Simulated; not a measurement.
ThSi2:

```
Th Si
1.0
     3.98500    0.00000    0.00000
    -1.99250    3.45111    0.00000
     0.00000    0.00000    4.22000
Th Si
1 2
Direct
  0.00000 0.00000 0.00000
  0.66667 0.33333 0.50000
  0.33333 0.66667 0.50000
```

Base run:

| Item | Value |
| --- | --- |
| Program | unnamed code |
| Functional | LDA |
| Potentials or basis | built-in PAW |
| Cutoff | 420 eV (not typed: the program's choice for these potentials) |
| k mesh | 8 × 8 × 6 |
| Occupations | fermi-dirac, width 0.05 eV |
| Spin | no spin polarisation |
| Hubbard terms | Th f U = 6 eV |

Its results: band gap on the k mesh none (metal or under the smearing width); pressure 6.2 GPa.

Question: The run is repeated on the same cell with these changes: hubbard terms from Th f U = 6 eV to Th f U = 4 eV. What comes out?

Answer: Band gap on the k mesh none (metal or under the smearing width); pressure 4.5 GPa.

Caveats: the magnetic or orbital state may not be the lowest; spin-orbit coupling is left out, which moves the levels of the heavy elements; U without spin polarisation on a metal has little footing; the PAW data sets come from PBE, with cores solved anew for the run's functional, which leaves a small shift of forces and pressure; the U is typed as a test and isn't derived for this compound.

Timing: of two timed runs behind this (LDA+U single point; inputs of 3 atoms), the shorter took 2.1 s of wall time and the longer 2.6 s, on 2 threads of Arm Neoverse V2. Launch command: `dft run input.yaml --threads 2 --pin off --max-ram 5632MiB --backend cpu --events-out ev --progress --plain --runs-dir out`. The hosts were shared, so the times are rough. The program was a development build.
